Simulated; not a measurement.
## Is this TiMo structure a true minimum?

It was relaxed at this level from a Materials Project cell.

Level of theory: DFT PBE, scalar-relativistic, plane waves, PAW. Plane waves to 420 eV, a k mesh through Γ of 20×20×14 on the computed 2-atom cell and Gaussian smearing (0.10 eV); no spin polarisation.

The cell below (2 atoms, space group Cmmm (No. 65)) is relaxed within its symmetry.

```yaml
crystal:
  lattice:
    - [1.58948, -2.33372, 0.00000]
    - [1.58948, 2.33372, 0.00000]
    - [0.00000, 0.00000, 4.30273]
  atoms:
    - { symbol: Ti, position: [0.50000, 0.50000, 0.50000] }
    - { symbol: Mo, position: [0.00000, 0.00000, 0.00000] }
```

For the test a repeat of it with 4 atoms (edges 2.82, 4.30, 5.31 Å) was strained at random (σ = 1.5 % a component), the atoms were moved at random (σ = 0.15 Å), and all was relaxed again on a coarse 8×6×4 mesh (in the run’s order of axes) with 0.20 eV smearing, with no symmetry imposed.

Question: Does it come back?

Answer: It returns, within 1 meV/atom of the unmoved cell on that mesh and with the same symmetry when read at 0.1 Å. No instability shows in this cell; modes of other wave vectors, which need another repeat, aren't tested.

Wall times, where recorded: PBE single point (4 atoms), 9.8 s; PBE cell relaxation (2 runs, 2 to 4 atoms), 2.5 to 3 min each. They ran on one thread of Intel Xeon at 2.7 GHz. The times give a sense of scale, and aren't a controlled comparison. The hosts were shared with other jobs. The program was a development build.
